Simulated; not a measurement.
The system is YTe.

```
CELL_PARAMETERS angstrom
0.00000 3.04000 3.04000
3.04000 0.00000 3.04000
3.04000 3.04000 0.00000
ATOMIC_POSITIONS crystal
Te 0.00000 0.00000 0.00000
Y 0.50000 0.50000 0.50000
```

Base run:

* Program: an electronic-structure code
* Functional: r2SCAN
* Potentials or basis: all-electron LAPW, scalar-relativistic
* Cutoff: 188 eV (chosen from the basis error)
* Basis error allowed: 0.001 eV/atom
* k mesh: 8 × 8 × 8
* Occupations: fermi-dirac, width 0.05 eV
* Spin: no spin polarisation

Its results: pressure 3.1 GPa.

Question: The run is repeated on the same cell with these changes: functional from r2SCAN to LDA. What comes out?

Answer: Pressure -1.7 GPa.

Wall-clock times with 2 atoms in the input: LDA band structure, 12 s; r2SCAN band structure, 17 s. They ran on one thread of Arm Neoverse V2. This isn't a like-for-like benchmark. The hosts were shared, and the program was a development build.
